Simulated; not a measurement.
input.yaml

```yaml
crystal:
  lattice:
    - [2.798781865, 0.0, 0.0]
    - [-1.3993909325, 2.4238161948, 0.0]
    - [0.0, 0.0, 4.618273]
  atoms:
    - { symbol: Ni, position: [0.0, 0.0, 0.5] }
    - { symbol: O, position: [0.66666667, 0.33333333, 0.706039] }
    - { symbol: O, position: [0.33333333, 0.66666667, 0.293961] }
basis:
  ecutwfc: 420
kpoints:
  mp_grid: { grid: [12, 12, 6] }
hamiltonian:
  xc: pbe
  dispersion: d3bj
scf:
  occupations: { method: gaussian, width: 0.02 }
output:
  forces: true
  stress: true
  eigenvalues: true
  populations: true
```

Launched with
```bash
dft run input.yaml --threads 1 --pin off --max-ram 2560MiB --backend cpu --events-out ev --progress --plain --runs-dir out
```

Method: DFT PBE+D3(BJ), scalar-relativistic, plane waves, PAW.

From the run's log, abridged:

```
Pseudopotentials: kind: paw
Pseudopotential: Ni, paw, valence charge 18, recommended cutoff 420 eV (normal)
Pseudopotential: O, paw, valence charge 6, recommended cutoff 420 eV (normal)
Functional definition: PBE
Crystal: 3 atoms, lattice volume = 31.329 Å³
Basis set: ecut = 420 eV, 603 PW (Γ), exchange–correlation on 40×40×64 points (8 copies of the dense FFT grid, shifted against one another)
Bands: 19, of which v1, the nominal top of the filled ones, is band 15 counted from 1 (14 counted from 0)
Symmetry: 12 space group operations
Space group: P-3m1 (ITA 164), of the structure as read, at distance tolerance 3.2e-5 Å
k-points: 100 of 864
Initial density: superposition of atomic densities (neutral atoms: chi_scale 0, normalization atom), corrected by the library's trained network
Initial wavefunctions: pseudopotential atomic-orbital guess
Functional: x = pbe(κ = 0.804, μ = 0.21951497), c = pbe(β = 0.06672455)
SCF iter   1: F=—  HF=-6972.207114 eV  |F-HF|=—  |Δ(HF+E_count)|=         —  Δρ=1.10e-2  dr2=2.41e-2  ethr=1.77e-3  ⟨swp⟩=5.6  Hψ=8418  notcnv=0
SCF iter   2: F=—  HF=-6972.228938 eV  |F-HF|=—  |Δ(HF+E_count)|=   2.18e-2  Δρ=3.13e-2  dr2=2.37e-1  ethr=8.02e-5  ⟨swp⟩=3.4  Hψ=4498  notcnv=0
SCF iter   3: F=—  HF=-6972.204821 eV  |F-HF|=—  |Δ(HF+E_count)|=   2.41e-2  Δρ=6.65e-3  dr2=8.89e-3  ethr=8.02e-5  ⟨swp⟩=3.5  Hψ=3959  notcnv=0
SCF iter   4: F=—  HF=-6972.204040 eV  |F-HF|=—  |Δ(HF+E_count)|=   7.81e-4  Δρ=1.28e-3  dr2=1.76e-4  ethr=2.96e-5  ⟨swp⟩=2.0  Hψ=2851  notcnv=0
SCF iter   5: F=—  HF=-6972.204072 eV  |F-HF|=—  |Δ(HF+E_count)|=   3.18e-5  Δρ=1.60e-4  dr2=2.60e-6  ethr=5.87e-7  ⟨swp⟩=2.4  Hψ=2517  notcnv=0
SCF iter   6: F=—  HF=-6972.204112 eV  |F-HF|=—  |Δ(HF+E_count)|=   4.02e-5  Δρ=3.11e-5  dr2=1.89e-7  ethr=8.67e-9  ⟨swp⟩=2.4  Hψ=3416  notcnv=0
SCF iter   7: F=-6972.204112 eV  HF=-6972.204112 eV  |F-HF|=3.28e-9  |Δ(HF+E_count)|=   4.04e-8  Δρ=7.86e-6  dr2=8.71e-9  ethr=3.33e-10  ⟨swp⟩=5.1  Hψ=8159  notcnv=0
SCF 1 converged in 7 iterations: F = -6972.204112 eV  dr2 = 8.71e-9
SCF converged after 7 iterations
Free energy (F): -6972.204112 eV
Harris-Foulkes:  -6972.204112 eV  (|F-HF|=3.28e-9)
Internal energy: -6972.204112 eV  (E = F + TS)
E sigma→0 (E₀):  -6972.204112 eV
Fermi energy:    7.781737 eV
--- Per-component energies (eV) ---
  E_band       = -503.213276
  E_kinetic    = 623.677117
  E_local      = -6058.339249  (includes V_loc(G=0)·N_el)
  E_nonlocal   = 722.067163
  E_hartree    = 2540.388549
  E_xc         = -231.082712
  E_vxc        = -295.957776  (∫ρ·V_xc dr)
  E_paw        = -1934.122885  (= ΣΔE_a)
  E_vpaw       = -575.436463  (= ΣTr[D̂ρ^β])
  E_aug_tail   = 0.004746  (compensation charges beyond the density's cutoff)
  E_ewald      = -2634.334574
  E_disp       = -0.462268  (pairwise vdW)
  E_smearing   =  0.000000  (= −TS)
--- Forces (eV/Å), atoms counted from 1 ---
  atom   1  Ni     0.00000000     0.00000000     0.00000000
  atom   2  O      0.00000000     0.00000000    -0.02608095
  atom   3  O      0.00000000     0.00000000     0.02608095
--- Stress (GPa, compression-positive) ---
        1.489011       0.000000       0.000000
        0.000000       1.489011       0.000000
        0.000000       0.000000      -1.193209
  P = ⅓ Tr σ = 0.5949 GPa (5.949 kbar)
--- Band table (eV; the first three rows and the last of 100) ---
  k-point 0: bands = ["-96.9175", "-57.3437", "-57.3437", "-57.0854", "-12.3007", "-9.8834", "1.5015", "1.8560", "1.8560", "5.1721", "5.1721", "6.2394", "6.2394", "6.5677", "6.8625", "9.5142", "9.5142", "14.9936", "18.4346"]
  k-point 1: bands = ["-96.9175", "-57.3438", "-57.3438", "-57.0854", "-12.2743", "-9.9305", "1.6503", "1.8580", "1.8580", "5.1713", "5.1713", "6.1732", "6.2295", "6.2295", "7.0292", "9.5240", "9.5240", "15.3255", "18.3457"]
  k-point 2: bands = ["-96.9175", "-57.3438", "-57.3438", "-57.0854", "-12.2187", "-10.0270", "1.8627", "1.8627", "1.9922", "5.1700", "5.1700", "5.5798", "6.2113", "6.2113", "7.1393", "9.5445", "9.5445", "16.1636", "17.9676"]
  k-point 99: bands = ["-96.9124", "-57.3789", "-57.3789", "-57.0772", "-10.2431", "-10.2431", "1.6645", "1.6645", "2.3626", "3.9319", "3.9319", "4.3273", "5.4961", "6.4466", "6.4466", "8.9351", "8.9351", "21.0202", "22.0514"]
--- Löwdin populations: 3 sites ---
  site symbol q [e]
     0     Ni     16.7386
     1      O      6.5725
     2      O      6.5725
  spilling = 0.003881 (of n_electrons = 30.000000)
```

The calculation finished and met its thresholds.

The run took 2 s on 1 thread of Intel(R) Xeon(R) 6975P-C (Granite Rapids), with other jobs on the host, peak memory 0.37 GiB.